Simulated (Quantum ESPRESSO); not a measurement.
Runs of Quantum ESPRESSO 7.5 on GeSe. The structure is cubic, space group Fm-3m (No. 225). The conventional cell has a = 5.617 Å, b = 5.617 Å, c = 5.617 Å, α = 90.00°, β = 90.00°, γ = 90.00°. Se (site symmetry m-3m) has 6 Ge at 2.81 Å as nearest neighbours. Ge (site symmetry m-3m) is surrounded by 6 Se at 2.81 Å. Measurements of this composition are mostly on another form, of space group No. 62.

| level | form of the LDA correlation | gap on the mesh (eV) | pressure (GPa) |
| --- | --- | --- | --- |
| HLE16 | - | none | -0.1 |
| PBEsol | - | 0.34 | 0.0 |
| LDA | PZ81 | (a) | 0.0 |
| AM05 | - | 0.32 | 0.0 |
| RPBE | - | (b) | 0.0 |

Alike in all rows: task relaxation of cell and atoms; potentials or basis SG15 PBE 1.2; no spin polarisation; cell relaxed to 0.3 kbar; k mesh 8 × 8 × 8; cutoff (eV) 952; smearing fermi-dirac 0.05 eV.

Problem. Fill in the values left out.

Solution. (a) 0.50; (b) 0.13.

Caveats: the potentials were made for another functional, which shifts forces and pressure; the potentials were made for a functional far from this one (some runs).

A k mesh can miss the band edges, and the runs leave out spin-orbit coupling on Ge, Se.

A gap of «none» marks a metal or a gap under the smearing width.

Runs at the PBE level aren't shown here.

Wall-clock times with 2 atoms in the input: LDA cell relaxation, 98 s; PBEsol cell relaxation, 99 s; AM05 cell relaxation, 1.7 min; RPBE cell relaxation, 2 min; HLE16 cell relaxation, 2.6 min. They ran on one thread of Arm Neoverse V1. Launch command: `OMP_NUM_THREADS=1 pw.x -in pw.in > pw.out`. This isn't a like-for-like benchmark. The hosts were shared, so the times are rough.
